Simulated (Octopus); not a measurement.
# TiPd (Pm-3m) in Octopus: reference runs

Reference runs on TiPd: the cell as given.

Program: Octopus 16.4. These are calculated values, not measurements. Logs are shortened: lines on timing, memory, paths and dates and some standing lists are left out, and cuts for length are marked.

### 1 The structure

It takes space group Pm-3m (No. 221, cubic). The conventional cell has a = 3.180 Å, b = 3.180 Å, c = 3.180 Å, α = 90.00°, β = 90.00°, γ = 90.00°. Around Pd (site symmetry m-3m) lie 8 Ti at 2.75 Å. Ti (site symmetry m-3m) is surrounded by 8 Pd at 2.75 Å.

### 2 Single point, PBE

Input file inp:

```
CalculationMode = gs
UnitsOutput = eV_Angstrom
PeriodicDimensions = 3
ExperimentalFeatures = yes
PseudopotentialSet = pseudodojo_pbe
%LatticeParameters
 1*angstrom | 1*angstrom | 1*angstrom
%
%LatticeVectors
 3.18 | 0 | 0
 0 | 3.18 | 0
 0 | 0 | 3.18
%
%ReducedCoordinates
 "Pd" | 0 | 0 | 0
 "Ti" | 0.5 | 0.5 | 0.5
%
%Spacing
 0.11777778*angstrom | 0.11777778*angstrom | 0.11777778*angstrom
%
DerivativesOrder = 8
%KPointsGrid
 8 | 8 | 8
%
KPointsUseSymmetries = yes
XCFunctional = gga_x_pbe + gga_c_pbe
SmearingFunction = fermi_dirac
Smearing = 0.05*eV
ExtraStates = 10
Eigensolver = chebyshev_filter
ConvRelDens = 3e-7
MaximumIter = 120
%Output
 density | cube
 elf | cube
 potential | cube
%
```

Potentials or basis: pseudodojo_pbe (PseudoDojo 0.5, PBE).

Launch:

```bash
> OMP_NUM_THREADS=1 octopus > out.log
```

out.log:

```text
Running octopus

[... 17 lines left out ...]

****************************** Species *******************************
  Species 'Pd'
    type             : pseudopotential
    file             : 'Pd.upf'
    file format      : UPF2
    valence charge   : 18.0
    atomic number    :  46
    form on file     : kleinman-bylander
    lmax             : 2
    llocal           : -1
    projectors per l : 2
    total projectors : 6
    application form : kleinman-bylander
    orbitals         :  9
    bound orbitals   :  9

  Species 'Ti'
    type             : pseudopotential
    file             : 'Ti.upf'
    file format      : UPF2
    valence charge   : 12.0
    atomic number    :  22
    form on file     : kleinman-bylander
    lmax             : 2
    llocal           : -1
    projectors per l : 2
    total projectors : 6
    application form : kleinman-bylander
    orbitals         : 10
    bound orbitals   : 10

**********************************************************************

***************************** Symmetries *****************************
Space group No.  221
International: Pm-3m
Schoenflies: Oh^1
Info: The system has    48 symmorphic symmetries that can be used.
  Index                Rotation matrix                      Fractional translations
    1 :     1   0   0     0   1   0     0   0   1      0.000000    0.000000    0.000000
    2 :    -1   0   0     0  -1   0     0   0  -1      0.000000    0.000000    0.000000
    3 :     0   1   0    -1   0   0     0   0   1      0.000000    0.000000    0.000000
    4 :     0  -1   0     1   0   0     0   0  -1      0.000000    0.000000    0.000000
    5 :    -1   0   0     0  -1   0     0   0   1      0.000000    0.000000    0.000000
    6 :     1   0   0     0   1   0     0   0  -1      0.000000    0.000000    0.000000
[... 40 lines left out ...]
   47 :     1   0   0     0   0   1     0  -1   0      0.000000    0.000000    0.000000
   48 :    -1   0   0     0   0  -1     0   1   0      0.000000    0.000000    0.000000
Info: The system also has     0 nonsymmorphic symmetries (not used for electrons).
**********************************************************************

Input: [CurvMethod = curv_affine]
[... 244 lines left out ...]
      1       7      -73.125942    2.000000   ( 4.2E-05)
      1       9      -73.125755    2.000000   ( 5.7E-05)
[... 23 lines left out ...]
     25      13       28.720834    0.000000   ( 2.0E-01)
     25      15       28.730959    0.000000   ( 2.2E-01)
     25      19       28.792201    0.000000   ( 2.5E-01)
     25      30       28.898008    0.000000   ( 2.2E-01)
     25      23       29.139188    0.000000   ( 2.6E-01)
     25       8       29.813021    0.000000   ( 1.8E-01)
     25       6       29.841880    0.000000   ( 2.4E-01)
     25      14       30.815948    0.000000   ( 3.1E-01)

Density of states:

-----------------------%-------%-----------------------%--------------
-----------------------%-------%-----------------------%--------------
-----------------------%-------%---------------------%-%--------------
-----------------------%-------%--------------------%%-%--------------
-----------------------%-------%--------------------%%-%--------------
-----------------------%-------%--------------------%%%%--------------
-----------------------%-------%--------------------%%%%--------------
%---------------%------%-------%-------------------%%%%%--------------
%---------------%------%-------%-------------------%%%%%%---%%%%%%%---
%---------------%------%-------%------------------%%%%%%%%%%%%%%%%%%%-
                                                      ^

Fermi energy =     8.839911 eV

**********************************************************************

*********************** SCF CYCLE ITER #    2 ************************
 etot  = -5.49028185E+03 abs_ev   =  9.04E+01 rel_ev   =  1.41E-01
 ediff =        1.53E+01 abs_dens =  7.95E+00 rel_dens =  2.65E-01
Matrix vector products: 875
Converged eigenvectors: 0
[... 199 lines left out ...]
*********************** SCF CYCLE ITER #   19 ************************
 etot  = -5.30287800E+03 abs_ev   =  9.20E-06 rel_ev   =  1.52E-08
 ediff =        1.68E-06 abs_dens =  8.02E-07 rel_dens =  2.67E-08
Matrix vector products: 875
Converged eigenvectors: 245

#  State  KPoint  Eigenvalue [eV]  Occupation    Error
      1       1      -77.371982    2.000000   ( 1.2E-08)
      1       2      -77.371641    2.000000   ( 1.4E-08)
      1       3      -77.371302    2.000000   ( 1.4E-08)
      1       4      -77.370963    2.000000   ( 1.5E-08)
      1       5      -77.370820    2.000000   ( 1.4E-08)
      1       6      -77.370482    2.000000   ( 1.4E-08)
      1       7      -77.370146    2.000000   ( 1.4E-08)
      1       9      -77.369998    2.000000   ( 9.7E-09)
[... 23 lines left out ...]
     25      15       24.464135    0.000000   ( 3.1E-02)
     25      23       24.506780    0.000000   ( 2.8E-02)
     25       1       24.595740    0.000000   ( 1.5E-02)
     25       4       24.718499    0.000000   ( 2.0E-02)
     25      12       24.839173    0.000000   ( 2.7E-02)
     25      20       25.555896    0.000000   ( 2.5E-02)
     25       2       25.589198    0.000000   ( 4.7E-02)
     25       3       26.189349    0.000000   ( 2.8E-02)

Density of states:

------------------------------------------------------%---------------
-----------------------%----------%-------------------%---------------
-----------------------%----------%-------------------%--%------------
-----------------------%----------%-------------------%--%------------
-----------------------%----------%-------------------%--%------------
-----------------------%----------%-------------------%--%%-----------
-----------------------%----------%-------------------%%-%%-----------
%-----------------%----%----------%-------------------%%-%%------%----
%-----------------%----%----------%------------------%%%%%%%--%%%%%%--
%-----------------%----%----------%------------------%%%%%%%%%%%%%%%%-
                                                         ^

Fermi energy =     7.702818 eV

**********************************************************************

Info: SCF converged in   19 iterations

** Warning:
**   Some of the states are not fully converged!

Info: Number of matrix-vector products:      16625
Info: Writing output to static/

Info: Finished writing information to 'restart/gs'.

Octopus emitted 24 warnings.
```

static/info:

```text
**

********************** Brillouin zone sampling ***********************
Dimensions of the k-point grid      =  8  8  8
Total number of k-points            = 512
[... 997 lines left out ...]
      rel_energy =  8.62427903E-09 ( 0.00000000E+00)
      abs_dens =  8.01638281E-07 ( 0.00000000E+00)
      rel_dens =  2.67212760E-08 ( 3.00000000E-07)
      abs_evsum =  9.19962522E-06 ( 0.00000000E+00) [eV]
      rel_evsum =  1.51666333E-08 ( 0.00000000E+00)

Forces on the ions [eV/A]
 Ion                        x              y              z
   1        Pd   0.00000000E+00   0.00000000E+00   0.00000000E+00
   2        Ti   0.00000000E+00   0.00000000E+00   0.00000000E+00
 ----------------------------------------------------------
 Max abs force   0.00000000E+00   0.00000000E+00   0.00000000E+00
   Total force   0.00000000E+00   0.00000000E+00   0.00000000E+00
```

It took 5.1 min on 1 thread of Arm Neoverse V1, shared host; peak memory 0.88 GiB.

Results:

```
Free energy            : -5302.9073 eV
Band gap on the k mesh : none (metal or under the smearing width)
```
